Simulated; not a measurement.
MoSeS (P3m1) from a database of computed structures, relaxed with r2SCAN+rVV10. The symmetry is P3m1 (No. 156, trigonal); conventional cell a = 3.236 Å, c = 12.767 Å, 19.30 Å³ an atom. Mo has 6 S at 2.42 Å; Mo has 6 Se at 2.51 Å; Se has 3 Mo at 2.51 Å; S has 3 Mo at 2.42 Å.

```yaml
crystal:
  lattice:
    - [3.23647, 0.00000, 0.00000]
    - [-1.61824, 2.80287, 0.00000]
    - [0.00000, 0.00000, 12.76740]
  atoms:
    - { symbol: Mo, position: [0.33333, 0.66667, 0.05068] }
    - { symbol: Mo, position: [0.66667, 0.33333, 0.55119] }
    - { symbol: Se, position: [0.33333, 0.66667, 0.68287] }
    - { symbol: Se, position: [0.33333, 0.66667, 0.41951] }
    - { symbol: S, position: [0.66667, 0.33333, 0.93034] }
    - { symbol: S, position: [0.66667, 0.33333, 0.17101] }
```

3 runs of the program on this cell differ in the functional (and in the settings that go with it). Levels are in eV from each run's valence top; v1 is the last filled band, c1 the first empty one.

Run A, mean stress -2.1 GPa (compression positive):

| point | v4 | v3 | v2 | v1 | c1 | c2 |
| --- | --- | --- | --- | --- | --- | --- |
| Γ | -1.29 | -1.26 | -1.14 | 0.00 | 2.48 | 2.48 |
| M | -2.27 | -1.64 | -1.08 | -0.77 | 1.81 | 2.34 |
| A | -1.29 | -1.29 | -0.27 | -0.26 | 2.48 | 2.48 |
| L | -2.26 | -1.62 | -1.08 | -0.78 | 1.81 | 2.38 |
| H | -3.28 | -2.78 | -0.92 | -0.14 | 0.99 | 2.07 |
| K | -3.02 | -2.68 | -0.93 | -0.12 | 0.99 | 2.07 |

Run B, mean stress -2.1 GPa (compression positive):

| point | v4 | v3 | v2 | v1 | c1 | c2 |
| --- | --- | --- | --- | --- | --- | --- |
| Γ | -1.29 | -1.28 | -1.19 | 0.00 | 3.17 | 3.17 |
| M | -2.31 | -1.68 | -1.11 | -0.78 | 2.49 | 3.04 |
| A | -1.29 | -1.29 | -0.29 | -0.26 | 3.17 | 3.17 |
| L | -2.31 | -1.66 | -1.11 | -0.79 | 2.49 | 3.08 |
| H | -3.34 | -2.82 | -0.93 | -0.14 | 1.63 | 2.75 |
| K | -3.07 | -2.71 | -0.94 | -0.12 | 1.63 | 2.74 |

Run C, mean stress -4.8 GPa (compression positive):

| point | v4 | v3 | v2 | v1 | c1 | c2 |
| --- | --- | --- | --- | --- | --- | --- |
| Γ | -1.22 | -1.08 | -1.03 | 0.00 | 1.80 | 1.80 |
| M | -1.96 | -1.45 | -0.97 | -0.69 | 1.21 | 1.70 |
| A | -1.22 | -1.22 | -0.26 | -0.19 | 1.80 | 1.80 |
| L | -1.95 | -1.43 | -0.98 | -0.70 | 1.21 | 1.74 |
| H | -2.82 | -2.47 | -0.91 | -0.22 | 0.59 | 1.50 |
| K | -2.61 | -2.36 | -0.91 | -0.20 | 0.59 | 1.49 |

Q: Match the runs to LDA, HSE06, PBE0.

A: A is HSE06, B is PBE0, C is LDA. In order of the gap: LDA 0.59, HSE06 0.99, PBE0 1.63 eV.

Calculated for a static, non-magnetic cell.

The runs are scalar-relativistic, without spin-orbit coupling.

The program warns that its thresholds are loose for a hybrid's stress.

The meshes of the hybrids are coarse, so their gaps aren't converged to the digits shown.

Time and hardware: 6 timed runs behind this (inputs of 6 atoms) needed 1.6 to 70 s of wall time each (median 38 s), on 4 threads of AMD EPYC 9R45 (Zen 5). For example: LDA single point, 1.6 s; PBE band structure, 2.6 s; r2SCAN+rVV10 relaxation, 33 s; PBE0 single point, 44 s; HSE06 single point, 44 s. Launch command: `dft run input.yaml --threads 4 --pin off --max-ram 5529MiB --backend cpu --events-out ev --progress --plain --runs-dir out`. The times give a sense of scale, and aren't a controlled comparison. The hosts were shared, so the times are rough. The program was a development build.
